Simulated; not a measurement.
**MnSe (Fm-3m): parallel moments on spinors**

All numbers below come from an electronic-structure code, DFT, PBE, all-electron LAPW, scalar-relativistic.

Command: `dft run input.yaml --threads 2 --pin off --max-ram 6144MiB --backend cpu --events-out ev --progress --plain --runs-dir out`

```yaml
crystal:
  lattice:
    - [0.0, 2.72, 2.72]
    - [-2.72, 2.72, 0.0]
    - [-2.72, -2.72, 5.44]
  atoms:
    - { symbol: Mn, position: [0.0, 0.0, 0.0], spin: 4.3, spin_axis: [0.0, 0.0, 1.0] }
    - { symbol: Mn, position: [0.0, 0.5, 0.5], spin: 4.3, spin_axis: [0.0, 0.0, 1.0] }
    - { symbol: Se, position: [0.5, 0.25, 0.75] }
    - { symbol: Se, position: [0.5, 0.75, 0.25] }
magnetization:
  noncollinear: true
kpoints:
  mp_grid: { grid: [10, 10, 10] }
scf:
  occupations: { method: fermi_dirac, width: 0.03 }
  lower_state_search: "off"
hamiltonian:
  xc: pbe
  pseudopotentials: { kind: all_electron, lapw: { basis_error: 0.0005 } }
output:
  eigenvalues: false
```

Log:

```
settings of this run that can trade accuracy for cost: output.eigenvalues: false. Do not mix this run's numbers with those of runs without the same settings; the input reference describes each key
LAPW: plane waves up to 8.178 Å⁻¹, error target 5.0e-4 eV per atom; small_component_spin mean_spin; Mn in spheres of 1.383 Å, 15 of its electrons in bands, Dirac shells []; Se in spheres of 1.337 Å, 24 of its electrons in bands, Dirac shells [] (how accurate: hamiltonian.pseudopotentials.lapw.basis_error, Limitations)
Engine: dft
Pseudopotentials: kind: all_electron
Pseudopotential: Mn, LAPW, valence charge 15, lapw/all_electron/scalar/gaussian/Mn, Koelling and Harmon's equation, gaussian nucleus
Pseudopotential: Se, LAPW, valence charge 24, lapw/all_electron/scalar/gaussian/Se, Koelling and Harmon's equation, gaussian nucleus
Functional definition: PBE
  parameter kappa = 0.804
  parameter beta = 0.06672455060314922
  exchange = pbe_x(kappa = kappa, mu = beta*pi^2/3)
  correlation = pbe_c(beta = beta)
Crystal: 4 atoms, lattice volume = 80.495 Å³
Basis set: ecut = 254.80969215898722 eV, 707 PW (Γ), exchange–correlation at level 2
Bands: 94, of which v1, the nominal top of the filled ones, is band 78 counted from 1 (77 counted from 0)
Symmetry: 24 space group operations + 24 with time reversal
Moments: of one size on atoms that these operations exchange, one fixing the others by the rotation that the starting moments gave each, and all in one plane where the starting moments lie in one or along one axis (crystal.symmetry.detect: false holds none)
k-points: 116 of 1000
Non-local potential: Mn, projectors of the file, none
Non-local potential: Se, projectors of the file, none
Initial density: superposition of atomic densities (chi_scale 0.1, normalization cell, long waves kept (reshape's long-wave potential 0.00 eV rms))
Starting moments: Σ|m| = 8.6 μB on 2 of 4 sites
Initial wavefunctions: plane waves of lowest kinetic energy (no species holds an atomic orbital)
Functional: x = pbe(κ = 0.804, μ = 0.2195149727645171), c = pbe(β = 0.06672455060314922)
iter 1 solved again at ethr=2.45e-4 eV; its pass at ethr=1.00e-1 eV (dr2=1.91e-1 eV) is discarded
SCF iter   1: F=—  HF=-195308.955062 eV  |F-HF|=—  |Δ(HF+E_count)|=         —  Δρ=1.31e-2  dr2=1.91e-1  dr2_m=2.60e-2  ethr=2.45e-4  |M|=9.21e0 ∫|m|=9.21e0 μB  β_m=1.00  ⟨swp⟩=2.7  Hψ=71163  notcnv=0
preconditioner: auto → Kerker (q_TF=auto, 2.714 Å⁻¹)  [metal: Δε(μ)=0.011 eV  Ē_g=7.061 eV  σ=0.030 eV  W_gap=0.09  n_scr=28 (ndim 8)  ℏωp=21.1 eV  f_vac=0.000  D(μ)=2.57/eV (n_scr^D=22)]
spin=Noncollinear: Kerker preconditioning applied to the charge; magnetization (m_x, m_y, m_z) channels mix plain (no charge-response kernel on spin).
SCF iter   2: F=—  HF=-195308.911362 eV  |F-HF|=—  |Δ(HF+E_count)|=   4.37e-2  Δρ=1.66e-2  dr2=3.95e-1  dr2_m=5.42e-3  ethr=2.45e-4  |M|=9.50e0 ∫|m|=9.50e0 μB  β_m=1.00  ⟨swp⟩=3.0  Hψ=34737  notcnv=0
SCF iter   3: F=—  HF=-195308.896375 eV  |F-HF|=—  |Δ(HF+E_count)|=   1.50e-2  Δρ=1.34e-2  dr2=2.61e-1  dr2_m=4.38e-5  ethr=2.45e-4  |M|=9.52e0 ∫|m|=9.52e0 μB  β_m=1.00  ⟨swp⟩=2.0  Hψ=33452  notcnv=0
[...]
the basis was enlarged: its passes take 9.1 MiB over the memory plan, 2 of 2 planned eigensolver slots
[...]
spin-set hold released at iteration 9 (site moments contracting): the magnetisation degrees of freedom join the quasi-Newton model from the next iteration; the mixer history was flushed
SCF iter  10: F=—  HF=-195308.883851 eV  |F-HF|=—  |Δ(HF+E_count)|=   1.71e-5  Δρ=2.45e-4  dr2=5.13e-6  dr2_m=1.10e-5  ethr=1.00e-8  |M|=9.45e0 ∫|m|=9.45e0 μB  β_m=0.65  ⟨swp⟩=2.0  Hψ=32431  notcnv=0
SCF iter  11: F=—  HF=-195308.883881 eV  |F-HF|=—  |Δ(HF+E_count)|=   3.09e-5  Δρ=6.02e-5  dr2=5.00e-6  dr2_m=1.02e-7  ethr=6.58e-9  |M|=9.44e0 ∫|m|=9.44e0 μB  β_m=0.48  ⟨swp⟩=3.0  Hψ=34181  notcnv=0
SCF iter  12: F=—  HF=-195308.883876 eV  |F-HF|=—  |Δ(HF+E_count)|=   5.70e-6  Δρ=2.34e-5  dr2=6.42e-7  dr2_m=1.14e-8  ethr=6.41e-9  |M|=9.44e0 ∫|m|=9.44e0 μB  β_m=0.74  ⟨swp⟩=2.9  Hψ=32671  notcnv=0
SCF iter  13: F=—  HF=-195308.883876 eV  |F-HF|=—  |Δ(HF+E_count)|=   2.54e-7  Δρ=1.52e-5  dr2=2.92e-7  dr2_m=1.39e-9  ethr=8.23e-10  |M|=9.44e0 ∫|m|=9.44e0 μB  β_m=0.87  ⟨swp⟩=3.0  Hψ=32726  notcnv=0
SCF iter  14: F=-195308.883876 eV  HF=-195308.883876 eV  |F-HF|=3.17e-9  |Δ(HF+E_count)|=   1.40e-7  Δρ=4.33e-6  dr2=2.40e-8  dr2_m=3.25e-10  ethr=3.74e-10  |M|=9.44e0 ∫|m|=9.44e0 μB  ⟨swp⟩=3.0  Hψ=33392  notcnv=0
SCF 1 converged in 14 iterations: F = -195308.883876 eV  dr2 = 2.40e-8
SCF converged after 14 iterations
Stability not checked: this state was not tested for a lower state beside it, because this non-collinear magnet's GGA is evaluated by the locally collinear projection, under which the energy is not smooth in the magnetisation (locally_collinear_gga; see scf.lower_state_search)
Magnetization: |M| = 9.4443 μB,  M = (-0.0000, -0.0000, +9.4443) μB
Absolute magnetization: 9.4446 μB (∫|m|)
Moment direction: held on its axis by an average over the rotations of spin about it
  site 0: m = (-0.0000, +0.0000, +4.4118) μB, |m| = 4.4118 μB  (R = 1.38 Å)
  site 1: m = (-0.0000, +0.0000, +4.4118) μB, |m| = 4.4118 μB  (R = 1.38 Å)
  site 2: m = (-0.0000, -0.0000, +0.1333) μB, |m| = 0.1333 μB  (R = 1.34 Å)
  site 3: m = (-0.0000, -0.0000, +0.1333) μB, |m| = 0.1333 μB  (R = 1.34 Å)
Free energy (F): -195308.883876 eV
Harris-Foulkes:  -195308.883876 eV  (|F-HF|=3.17e-9)
Internal energy: -195308.879451 eV  (E = F + TS)
E sigma→0 (E₀):  -195308.881664 eV
Entropy (-TS):   -0.004425 eV (-1.106 meV/atom)
Fermi energy:    11.628659 eV
--- Per-component energies (eV) ---
  E_band       = -3688.367924
  E_kinetic    = 199241.769502
  E_xc         = -7643.131075
  E_electrostatic = -386907.517878  (all electrons and nuclei)
  E_smearing   = -0.004425  (= −TS)
  E_closure    = 0.000000  (closes the sum)
  E_atoms      = -195281.816655  (free atoms, spherical and without spin; not in F)
  Σ components = -195308.883876   (vs F -195308.883876, Δ=0.00e0)
  Basis errors (estimates in eV, not in F): energy 2.1e-4 per atom: plane waves 1.9e-4 (1.0e-4 summed), levels above the bands 2.0e-74, relativity 6.3e-8, radial functions 2.3e-5, core shells 5.2e-10; eigenvalues (radial functions only) 6.1e-7; not estimated: angular momenta, meshes, grids; target (lapw.basis_error) 5.0e-4; muffin-tin radii Mn 1.383 Å, Se 1.337 Å
settings of this run that can trade accuracy for cost: output.eigenvalues: false. Do not mix this run's numbers with those of runs without the same settings; the input reference describes each key
```

Site moments (μB): Mn1 (0.00, 0.00, 4.41); Mn2 (0.00, 0.00, 4.41); Se3 (0.00, 0.00, 0.13); Se4 (0.00, 0.00, 0.13). Cell moment 9.44 μB.

The runs typed with the search for lower states off end where their start leads. None of this fixes the real material's magnetic order: only patterns that fit the cell were computed, at zero temperature, with a functional that can overstate moments.

It took 9.5 min on 2 threads of Intel(R) Xeon(R) Platinum 8259CL CPU @ 2.50GHz (Skylake/Cascade Lake) (shared host), peak memory 2.8 GiB.
